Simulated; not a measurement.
The system is GaAs.

```xyz
2
Lattice="2.6751 0.0000 0.0000 0.0000 5.2695 0.0000 0.0000 0.0000 2.8221" Properties=species:S:1:pos:R:3 pbc="T T T"
As    0.0000    0.0000    0.0017
Ga    0.0000    2.6347    1.8326
```

Measurements of this composition are mostly on another form, of space group No. 216.

Base run:

- Program: an electronic-structure code
- Functional: PBE
- Potentials or basis: all-electron LAPW, scalar-relativistic
- Cutoff: 259 eV (chosen from the basis error)
- Basis error allowed: 0.001 eV/atom
- k mesh: 10 × 5 × 9
- Occupations: gaussian, width 0.1 eV
- Spin: no spin polarisation

Its results: band gap on the k mesh none (metal or under the smearing width); pressure 0.0 GPa; largest force 0.062 eV/Å.

Problem. The run is repeated on the same cell with these changes: functional from PBE to LDA. What comes out?

Solution. Band gap on the k mesh none (metal or under the smearing width); pressure -5.2 GPa; largest force 0.099 eV/Å.

LDA binds more tightly than PBE, so the same cell stands under less pressure.

Wall-clock times with 2 atoms in the input: PBE single point, 42 s; LDA single point, 49 s. They ran on one thread of Intel Xeon at 2.7 GHz. The times give a sense of scale, and aren't a controlled comparison. The hosts were shared, and the program was a development build.
